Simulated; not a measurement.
Runs of the program on LaGe3Rh. It takes space group I4mm (No. 107, tetragonal). Conventional cell: a = 4.432 Å, b = 4.432 Å, c = 10.101 Å, α = 90.00°, β = 90.00°, γ = 90.00°. La (site symmetry 4mm) has 12 Ge at 3.23 to 3.46 Å and 5 Rh at 3.43 to 3.53 Å as nearest neighbours. Rh (site symmetry 4mm) has 5 Ge at 2.41 to 2.45 Å as nearest neighbours. Ge (site symmetry 4mm) is surrounded by 1 Rh at 2.41 Å and 4 Ge at 2.73 Å. Ge (site symmetry 2mm) has 2 Rh at 2.45 Å and 2 Ge at 2.73 Å as nearest neighbours. The cell is a database's computed one.

| level | gap on the mesh (eV) | pressure (GPa) | relaxed volume (Å³/atom) |
| --- | --- | --- | --- |
| RPBE | none | 0.0 | (a) |
| PBE | none | 0.0 | (b) |
| LDA | none | 0.0 | 18.94 |
| BLYP | none | 0.0 | 21.56 |
| revPBE | none | 0.0 | 20.54 |

Alike in all rows: task relaxation of cell and atoms; potentials or basis built-in PAW; no spin polarisation; cell relaxed; k mesh 7 × 7 × 7; cutoff (eV) 420; smearing fermi-dirac 0.05 eV.

Fill in the values left out.

(a) 20.67; (b) 20.21.

Caveats: the plane-wave basis is chosen anew once the cell has moved, so the energies of steps on either side of that aren't comparable; the PAW data sets come from PBE, with cores solved anew for the run's functional, which leaves a small shift of forces and pressure (some runs).

A k mesh can miss the band edges, and the runs leave out spin-orbit coupling on Ge, La, Rh.

A gap of «none» marks a metal or a gap under the smearing width.

Wall time of the runs with 5 atoms in the input: PBE cell relaxation, 53 s; LDA cell relaxation, 55 s; RPBE cell relaxation, 56 s; revPBE cell relaxation, 62 s; BLYP cell relaxation, 81 s. They ran on 2 threads of Arm Neoverse V2. The times give a sense of scale, and aren't a controlled comparison. The hosts were shared, and the program was a development build.
